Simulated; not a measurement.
The system is ZnS (Wurtzite-2H).

```
Zn S
1.0
     3.81100    0.00000    0.00000
    -1.90550    3.30042    0.00000
     0.00000    0.00000    6.23400
Zn S
2 2
Direct
  0.66667 0.33333 0.50000
  0.33333 0.66667 0.00000
  0.66667 0.33333 0.88500
  0.33333 0.66667 0.38500
```

Base run:

* Program: an electronic-structure code
* Functional: r2SCAN
* Potentials or basis: all-electron LAPW, scalar-relativistic
* Cutoff: 264 eV
* Density cutoff: 1057 eV
* Basis error allowed: 0.002 eV/atom
* k mesh: 8 × 8 × 5
* Occupations: fermi-dirac, width 0.05 eV
* Spin: no spin polarisation

Its results: band gap on the k mesh 2.83 eV, direct; pressure 0.2 GPa; largest force 0.318 eV/Å.

Q: After a change of settings the same cell gave: band gap on the k mesh 2.25 eV, direct; pressure 2.3 GPa; largest force 0.319 eV/Å. Which change was it?
A. functional from r2SCAN to PBE
B. functional from r2SCAN to LDA
C. functional from r2SCAN to PBEsol; basis error allowed from 0.002 eV/atom to 0.001 eV/atom
D. functional from r2SCAN to PBEsol; potentials or basis from all-electron LAPW, scalar-relativistic to all-electron LAPW, inner shells corrected to Dirac's equation

A: A.

r2SCAN gives the wider gap, since meta-GGAs in the generalised Kohn-Sham scheme recover part of the derivative discontinuity.

Not every run made on this cell is shown here.

Timing: 9 timed runs behind this (inputs of 4 atoms) needed 20 to 51 s of wall time each (median 39 s), on 2 threads of various AMD EPYC and Arm Neoverse processors. Of these: PBEsol single point, 20 s; PBE band structure, 32 s; PBEsol band structure (4 runs), 33 to 40 s each; r2SCAN band structure, 51 s. This isn't a like-for-like benchmark. The hosts were shared with other jobs. The program was a development build.
